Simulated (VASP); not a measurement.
The system is BaSi.

```xyz
4
Lattice="2.5140 -5.9645 0.0000 2.5140 5.9645 0.0000 0.0000 0.0000 4.1310" Properties=species:S:1:pos:R:3 pbc="T T T"
Ba    2.5140   -4.2944    1.0328
Ba    2.5140    4.2944    3.0983
Si    2.5140   -0.7396    1.0328
Si    2.5140    0.7396    3.0983
```

| Item | Value |
| --- | --- |
| Program | VASP 6.6.1 |
| Task | relaxation of cell and atoms |
| Functional | PBEsol |
| Potentials or basis | VASP PAW PBE potentials, release 64 (Ba_sv, Si) |
| Cutoff | 600 eV |
| k mesh | 8 × 8 × 10 |
| Occupations | methfessel-paxton, width 0.1 eV |
| Spin | no spin polarisation |

At the start: pressure -0.8 GPa; volume 30.97 Å³/atom.

Question: Where does the relaxation end?

Answer: Over 10 steps the energy falls by 8.4 meV/atom and the volume is 30.44 Å³/atom (-1.7 %); space group Cmcm (No. 63, to 0.05 Å).

The path:
```csv
step,energy change (eV),largest force (eV/Å),pressure (GPa),volume (Å³)
1,0.0000,0.5050,-0.79,123.89
2,-0.0236,0.2176,0.18,121.16
3,-0.0245,0.1445,0.43,120.54
4,-0.0296,0.0619,0.13,121.48
5,-0.0305,0.0385,-0.07,122.10
6,-0.0322,0.0271,-0.08,122.08
7,-0.0333,0.0103,-0.09,122.06
8,-0.0334,0.0177,0.07,121.60
9,-0.0334,0.0150,0.01,121.77
10,-0.0334,0.0100,0.00,121.75
```

Final structure:
```cif
data_structure
_symmetry_space_group_name_H-M 'P 1'
_symmetry_Int_Tables_number 1
_cell_length_a 6.5018
_cell_length_b 6.5018
_cell_length_c 4.0857
_cell_angle_alpha 90.000
_cell_angle_beta 90.000
_cell_angle_gamma 135.179
_cell_volume 121.75
loop_
_atom_site_label
_atom_site_type_symbol
_atom_site_fract_x
_atom_site_fract_y
_atom_site_fract_z
_atom_site_occupancy
Ba1 Ba 0.85830 0.14170 0.25000 1
Ba2 Ba 0.14170 0.85830 0.75000 1
Si1 Si 0.55747 0.44253 0.25000 1
Si2 Si 0.44253 0.55747 0.75000 1
```

Caveat: the PAW data sets were made with another functional, which shifts forces and pressure a little.

Cost: the PBEsol cell relaxation behind this (4 atoms in its input) took 18 min of wall time on 2 MPI ranks of Intel Xeon Platinum 8488C (Sapphire Rapids). Launch command: `mpirun -np 2 vasp_std > vasp.out`. The host was shared with other jobs.
